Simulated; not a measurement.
**Cs2InAgCl6: a fit and a missing row**

Cs2InAgCl6, Fm-3m, a = 10.664 Å. The structure is a COD entry; whether it is the stable form wasn't checked. The program: PBE, PAW, 420 eV, Γ-centred 6×6×6 mesh on 10 atoms, Gaussian smearing 0.02 eV; no spin polarisation. Shape and atoms are relaxed at each volume; pressure is positive in compression.

| V (Å³/atom) | P (GPa) |
| --- | --- |
| 26.676 | 4.54 |
| 27.586 | 3.05 |
| 28.495 | 1.82 |
| 29.405 | 0.82 |
| 30.314 | 0.00 |
| 31.223 | -0.66 |
| 32.133 | ? |
| 33.345 | -1.74 |

Q: Take V0 = 30.314 Å³/atom, fit the third-order Birch–Murnaghan form to the other rows, and predict the missing pressure.

A: With the Eulerian strain f = ½[(V0/V)^(2/3) − 1] and y = P/[3f(1 + 2f)^(5/2)], the form is the line y = B0 + 1.5 B0 (B0′ − 4) f. Rows (f, y): 0.04448, 27.49; 0.03244, 26.78; 0.02106, 25.98; 0.01025, 25.35; -0.00975, 23.70; -0.03078, 22.09. Means f = 0.01128, y = 25.232; Σ(Δf)² = 0.003858, ΣΔfΔy = 0.2793; the slope is their ratio. y = 24.41 + 72.39 f GPa, so B0 = 24.4 GPa and B0′ = 4 + 2 × (72.39)/(3 × 24.41) = 5.98. At V = 32.133, f = -0.01905, y = 23.031 and P = -1.19 GPa. The run gave -1.20 GPa, so the fit is 0.01 GPa too high, within the rms miss on the fitted rows (0.01 GPa).

Wall-clock times with 10 atoms in the input, where recorded: PBE relaxation (7 runs), 42 to 57 s each on 2 threads (processor not recorded); PBE cell relaxation, 58 s on 2 threads of Arm Neoverse V1. This isn't a like-for-like benchmark. Some hosts were shared with other jobs. The program was a development build.
